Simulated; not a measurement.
NaNiO₂ (C2/m); free moments from the typed start.

```yaml
crystal:
  lattice:
    - [2.66500, -1.43000, 0.00000]
    - [2.66500, 1.43000, 0.00000]
    - [-1.95766, 0.00000, 5.23600]
  atoms:
    - { symbol: Na, position: [0.50000, 0.50000, 0.50000] }
    - { symbol: Ni, position: [0.00000, 0.00000, 0.00000] }
    - { symbol: O, position: [0.27800, 0.27800, 0.79500] }
    - { symbol: O, position: [0.72200, 0.72200, 0.20500] }
```

The source of the geometry is a structure as deposited in COD; atoms and cell stay fixed.

Settings: PBE, 12×12×6 k mesh, Fermi–Dirac smearing of 0.03 eV. PAW means the program on its default frozen-core files. Site moments are integrated in spheres about the atoms. Start moments (μB): Ni2 1.5.

Iteration by iteration:

```tsv
iteration	Harris–Foulkes energy less the last (meV)	density residual (eV)	M (μB)	∫|m| (μB)
1	-3170.716	2.5e+01	0.6432	0.6523
2	-566.210	3.6e+00	0.9996	1.0149
3	-116.535	7.4e-01	0.9977	1.0115
4	-12.227	1.3e-01	1.0000	1.0180
5	-20.554	4.5e-01	1.0000	1.0361
6	25.468	2.8e-02	1.0000	1.0351
7	15.508	2.6e-02	1.0000	1.0334
8	8.397	6.6e-03	1.0000	1.0334
9	4.943	2.5e-04	1.0000	1.0333
10	2.704	2.9e-04	1.0000	1.0332
11	1.481	1.5e-04	1.0000	1.0331
12	-0.104	1.1e-03	1.0000	1.0330
13	0.037	4.3e-05	1.0000	1.0328
14	-0.001	3.9e-05	1.0000	1.0328
15	-0.001	4.0e-06	1.0000	1.0329
16	0.000	2.6e-06	1.0000	1.0329
17	0.000	3.0e-06	1.0000	1.0329
18	0.000	9.5e-08	1.0000	1.0329
```

Site moments (μB): Na1 0.00, Ni2 0.73, O3 0.11, O4 0.11. Cell moment 1.00 μB.

The runs typed with the search for lower states off end where their start leads. These are results for the start and cell typed. The real compound can order otherwise, in a larger cell, or not at all, since semilocal functionals without spin fluctuations often overstate magnetism; near a collapse of the moment, mesh and smearing move it by tens of per cent.

Timing: the run behind this (4 atoms in its input) took 29 s (wall time) on 2 threads of Arm Neoverse V2, with a peak memory of 0.58 GiB. Launch command: `dft run input.yaml --threads 2 --pin off --max-ram 6144MiB --backend cpu --events-out ev --progress --plain --runs-dir out`. The host was shared, so the time is rough. The program was a development build.
